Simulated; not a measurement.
**Field gradients of LiCaGaF6 from run to run**

Cell of run 1: a Materials Project structure (computed, not necessarily an observed phase), taken as it stands.

```cif
data_LiCaGaF6
_symmetry_space_group_name_H-M 'P-31c'
_symmetry_Int_Tables_number 163
_cell_length_a 5.1702
_cell_length_b 5.1702
_cell_length_c 9.8781
_cell_angle_alpha 90.000
_cell_angle_beta 90.000
_cell_angle_gamma 120.000
loop_
_atom_site_label
_atom_site_type_symbol
_atom_site_symmetry_multiplicity
_atom_site_Wyckoff_symbol
_atom_site_fract_x
_atom_site_fract_y
_atom_site_fract_z
Li Li 2 c 0.3333 0.6667 0.2500
Ca Ca 2 b 0.0000 0.0000 0.0000
Ga Ga 2 d 0.6667 0.3333 0.2500
F F 12 i 0.9809 0.3470 0.1403
```

One atom of each set is listed.

All runs are DFT with the program (plane waves and PAW, scalar-relativistic unless spin–orbit coupling is named, Γ-centred meshes, Fermi–Dirac smearing where given) in this cell.

Run 1: PBE, atoms as given; 420 eV, 5×5×2 k-points, smearing 0.02 eV.
Run 2: r2SCAN, atoms as given; 500 eV, 5×5×2 k-points, smearing 0.02 eV.
Run 3: PBE, atoms as given; 550 eV, 5×5×2 k-points, smearing 0.02 eV.

```tsv
run	Ca V_zz (η)	Ga V_zz (η)	F V_zz (η)
1	-0.85 (0.00)	0.60 (0.00)	8.93 (0.39)
2	?	?	?
3	-0.84 (0.00)	0.60 (0.00)	8.96 (0.39)
```

V_zz in 10²¹ V/m²; 3 of the 4 sets of like atoms are followed.

Problem. Estimate the row of run 2.

Solution. Ca: -0.85 (0.00); Ga: 0.61 (0.00); F: 8.68 (0.38). It lies nearest to run 1, from whose tensors on these sites it differs by 0.30 at most (largest principal value of the difference, on F). Taken one at a time, the functional (r2SCAN with its higher cutoff) moves the tensors on these sites by up to 0.30 (largest principal value of the change, on F), the cutoff by 0.03 (F).

In run 2 the atoms aren't at the calculated equilibrium (largest force 0.37 eV/Å).

Cost: 3 timed runs behind this (inputs of 18 atoms) took 20 to 46 s of wall time each, on one thread of Arm Neoverse V1. Launch command: `dft run input.yaml --threads 1 --pin off --max-ram 2560MiB --backend cpu --events-out ev --progress --plain --runs-dir out`. The hosts were shared, and the program was a development build.
